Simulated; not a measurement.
**SbPd: the effect of Hubbard term**

Crystal: SbPd.

```xyz
4
Lattice="4.0753 0.0000 0.0000 -2.0377 3.5293 0.0000 0.0000 0.0000 5.5910" Properties=species:S:1:pos:R:3 pbc="T T T"
Sb    2.0377    1.1764    4.1932
Sb    0.0000    2.3529    1.3978
Pd    0.0000    0.0000    2.7955
Pd    0.0000    0.0000    0.0000
```

Alike in all runs:

| Quantity | Value |
| --- | --- |
| Program | unnamed code |
| Task | band structure |
| Functional | PBEsol |
| Potentials or basis | built-in PAW |
| Cutoff | 420 eV (not typed: the program's choice for these potentials) |
| k mesh | 8 × 8 × 5 |
| Occupations | fermi-dirac, width 0.05 eV |
| Spin | no spin polarisation |
| Path | [["G", "M", "K", "G", "A", "L", "H", "A"], ["L", "M"], ["K", "H"]] |
| Points for each segment of the path | 14 |
| Hubbard projectors | ortho-atomic (the default) |
| Double counting | fll (the default) |

| Hubbard term | pressure (GPa) |
| --- | --- |
| none | 0.5 |
| Pd d U = 1 eV | 0.5 |
| Pd d U = 2 eV | 0.6 |
| Pd d U = 3 eV | 0.7 |
| Pd d U = 4 eV | 0.9 |
| Pd d U = 5 eV | 1.1 |
| Pd d U = 6 eV | 1.3 |
| Pd d U = 8 eV | ? |

**Question.** What does the run with Hubbard term Pd d U = 8 eV give?

**Answer.** Pressure 1.9 GPa.

Worked out: A parabola through the other rows of the pressure, of slope 0.342 GPa per eV there, extrapolates to 1.9 GPa, against the run's 1.9.

Caveats: the PAW data sets come from PBE, with cores solved anew for the run's functional, which leaves a small shift of forces and pressure; U without spin polarisation on a metal has little footing (some runs); the U is typed as a test and isn't derived for this compound (some runs).

Wall time of the runs with 4 atoms in the input: PBEsol+U band structure (7 runs), 37 to 54 s each; PBEsol band structure, 59 s. They ran on one thread of Intel Xeon at 2.3 GHz. Launch command: `dft run input.yaml --threads 1 --pin off --max-ram 3584MiB --backend cpu --events-out ev --progress --plain --runs-dir out`. This isn't a like-for-like benchmark. The hosts were shared, and the program was a development build.
